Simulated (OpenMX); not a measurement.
TaS2:

```
Ta S
1.0
     3.33852    0.00000    0.00000
    -1.66926    2.89124    0.00000
     0.00000    0.00000   12.55107
Ta S
2 4
Cartesian
  0.0000 0.0000 9.4133
  0.0000 0.0000 3.1378
  0.0000 1.9275 4.6874
  1.6693 0.9637 10.9630
  1.6693 0.9637 7.8637
  0.0000 1.9275 1.5881
```

The cell is a database's computed one.

* Program: OpenMX 3.8.5
* Task: single point
* Functional: PBE
* Potentials or basis: OpenMX 2013 PBE set, Ta7.0-s3p2d2f1, S7.0-s2p2d1f1, grid cutoff 400 Ry
* k mesh: 9 × 9 × 3
* Occupations: fermi-dirac, width 0.05 eV
* Spin: no spin polarisation

On this cell: pressure 1.7 GPa; largest force 0.286 eV/Å; band gap on the k mesh none (metal or under the smearing width).

The same run follows on a disturbed copy (atoms moved at random, drawn with an rms of 0.05 Å):

```
Ta S
1.0
     3.33852    0.00000    0.00000
    -1.66926    2.89124    0.00000
     0.00000    0.00000   12.55107
Ta S
2 4
Cartesian
  -0.0381 -0.0386 9.4344
  -0.0119 0.0218 3.1283
  -0.0326 1.9339 4.7000
  1.7215 1.0280 10.9261
  1.6617 0.9571 7.8508
  -0.0127 1.8765 1.5797
```

What does the disturbed cell give?

The energy (extrapolated to zero smearing) moves by +22.0 meV/atom; pressure 2.1 GPa; largest force 1.879 eV/Å; band gap on the k mesh none (metal or under the smearing width).

Forces in eV/Å, atoms in the order of the input:
```
Ta   0.936  1.094 -1.207
Ta  -0.156 -0.623  0.331
S    0.140  0.110 -0.058
S   -0.632 -0.836  1.238
S   -0.312 -0.258 -0.003
S    0.022  0.517 -0.302
```

Caveats: the basis of atomic orbitals isn't converged, which shifts pressures, moduli and gaps; this functional lacks dispersion, which binds the layers, so the pressure and a relaxed spacing across them are unreliable (some runs).

Of two timed runs behind this (PBE single point; inputs of 6 atoms), the shorter needed 6.3 min of wall time and the longer 7.1 min, on one thread of Arm Neoverse V1. Launch command: `openmx TaS2.dat -nt 1 > TaS2.std`. The hosts were shared, so the times are rough.
